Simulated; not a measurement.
Here is a calculation.

input.yaml

```yaml
crystal:
  lattice:
    - [1.4021288975, 0.8095194964, 6.9742947559]
    - [-1.4021288975, 0.8095194964, 6.9742947559]
    - [0.0, -1.6190389928, 6.9742947559]
  atoms:
    - { symbol: Ni, position: [0.0, 0.0, 0.0], spin: 1.0 }
    - { symbol: O, position: [0.378789, 0.378789, 0.378789] }
    - { symbol: O, position: [0.621211, 0.621211, 0.621211] }
kpoints:
  mp_grid: { grid: [11, 11, 11] }
scf:
  occupations: { method: fermi_dirac, width: 0.05 }
hamiltonian:
  xc: pbesol
  pseudopotentials: { kind: all_electron, lapw: { basis_error: 0.002 } }
  hubbard:
    sites: [{ species: Ni, l: d, u_eff: 6 }]
    double_counting: fll
    projectors: ortho-atomic
magnetization:
  spin_polarized: true
output:
  forces: true
  stress: true
  eigenvalues: true
  dos: { projected: false, de: 0.1, e_range: [-10, 6] }
  hubbard: {}
```

Potentials or basis: all-electron LAPW, scalar-relativistic.

The run is started by

```sh
$ dft run input.yaml --threads 4 --pin off --max-ram 12288MiB --backend cpu --events-out ev --progress --plain --runs-dir out
```

Problem. Predict the pressure.

Solution. -3.2 GPa.

Problem. Estimate the net moment.

Solution. 0.00 μB per cell.

States per cell in windows of 1 eV (zero at the valence-band top; states under -8 eV left out):
```tsv
from (eV)	up	down
-8.0	0.00	0.00
-7.0	0.62	0.62
-6.0	1.06	1.06
-5.0	1.59	1.59
-4.0	1.66	1.66
-3.0	1.04	1.04
-2.0	1.31	1.31
-1.0	1.70	1.70
0.0	0.01	0.01
1.0	0.10	0.10
2.0	1.90	1.90
3.0	0.00	0.00
4.0	0.00	0.00
5.0	0.00	0.00
```

Caveat: the magnetic state may not be the lowest; an odd mesh through Γ misses points on the zone boundary, where band edges often lie; the starting moments weren't kept. The state reached can hang on the start; a lower one may exist.

Run time: the run behind this (3 atoms in its input) took 68 s (wall time) on 4 threads of Arm Neoverse V2, with a peak memory of 1.3 GiB. The host was shared, and the program was a development build.
